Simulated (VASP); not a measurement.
**NbW under changes of volume**

One of the cells (16.446 Å³/atom); the others are scaled copies at fixed shape and fractional positions:

```
CELL_PARAMETERS angstrom
1.60239 -2.25493 0.00000
1.60239 2.25493 0.00000
0.00000 0.00000 4.55155
ATOMIC_POSITIONS crystal
W 0.50000 0.50000 0.50000
Nb 0.00000 0.00000 0.00000
```

The cell comes from a database or a generator and needn't be the stable form of this composition.

```yaml
Program: VASP 6.6.1
Functional: PBEsol
Potentials_or_basis: VASP PAW PBE potentials, release 64 (W_sv, Nb_sv)
Cutoff: 520 eV
k_mesh: 8 × 8 × 6
Occupations: fermi-dirac, width 0.05 eV
Spin: no spin polarisation
```

```csv
volume (Å³/atom),energy over the lowest point (meV/atom),pressure (GPa)
15.788,22.66,11.3
16.117,?,?
16.446,0.00,0.0
16.775,5.08,-4.9
17.104,19.66,-9.3
```

Question: What does the run at 16.117 Å³/atom give?

Answer: Energy over the lowest point 5.47 meV/atom; pressure 5.4 GPa.

Worked out: A Birch-Murnaghan fit of order 2 (a polynomial in V^(-2/3)) to the other rows has its minimum at 16.45 Å³/atom with B0 = V·E''(V) = 256 GPa at fixed shape and positions, which overstates the stiffness. It gives 5.50 meV/atom at 16.117 Å³/atom, against the run's 5.47, and -dE/dV = 5.4 GPa, against 5.4.

Energies are extrapolated to zero smearing.

Caveats: the PAW data sets were made with another functional, which shifts forces and pressure a little.

Run times: 5 timed runs behind this (PBEsol equation of state; inputs of 2 atoms) needed 26 to 28 s of wall time each (median 27 s), on one MPI rank of Intel Xeon Platinum 8488C (Sapphire Rapids). Launch command: `mpirun -np 1 vasp_std > vasp.out`. The hosts were shared, so the times are rough.
